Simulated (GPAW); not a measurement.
Crystal: Nb3In.

```
CELL_PARAMETERS angstrom
5.30300 0.00000 0.00000
0.00000 5.30300 0.00000
0.00000 0.00000 5.30300
ATOMIC_POSITIONS crystal
In 0.50000 0.50000 0.50000
In 0.00000 0.00000 0.00000
Nb 0.00000 0.50000 0.25000
Nb 0.00000 0.50000 0.75000
Nb 0.50000 0.25000 0.00000
Nb 0.75000 0.00000 0.50000
Nb 0.50000 0.75000 0.00000
Nb 0.25000 0.00000 0.50000
```

| Quantity | Value |
| --- | --- |
| Program | GPAW 26.7.0 |
| Task | relaxation of cell and atoms |
| Functional | PBEsol |
| Potentials or basis | PAW data sets generated in the run's folder for this functional |
| Cutoff | 600 eV |
| Basis | pw |
| k mesh | 4 × 4 × 4 |
| Occupations | fermi-dirac, width 0.05 eV |
| Spin | no spin polarisation |

At the start: pressure -4.7 GPa; volume 18.64 Å³/atom.

Q: How do energy, volume and symmetry change on relaxing?

A: Over 3 steps the energy falls by 8.5 meV/atom and the volume is 18.07 Å³/atom (-3.1 %); space group Pm-3n (No. 223, to 0.05 Å).

The path:
| step | energy change (eV) | largest force (eV/Å) | pressure (GPa) | volume (Å³) |
| --- | --- | --- | --- | --- |
| 1 | 0.0000 | 0.0000 | -4.72 | 149.13 |
| 2 | -0.0125 | 0.0000 | -4.29 | 148.69 |
| 3 | -0.0682 | 0.0000 | 0.16 | 144.56 |

Final structure:
```
In Nb
1.0
     5.24832    0.00000    0.00000
     0.00000    5.24832    0.00000
     0.00000    0.00000    5.24832
In Nb
2 6
Cartesian
  2.6242 2.6242 2.6242
  0.0000 0.0000 0.0000
  0.0000 2.6242 1.3121
  0.0000 2.6242 3.9362
  2.6242 1.3121 0.0000
  3.9362 0.0000 2.6242
  2.6242 3.9362 0.0000
  1.3121 0.0000 2.6242
```

Caveat: the real-space grid changes only in steps as the cell moves.

Timing: the PBEsol cell relaxation behind this (8 atoms in its input) took 4.2 min of wall time on one thread of Arm Neoverse V2. The host was shared with other jobs, which can slow a run.
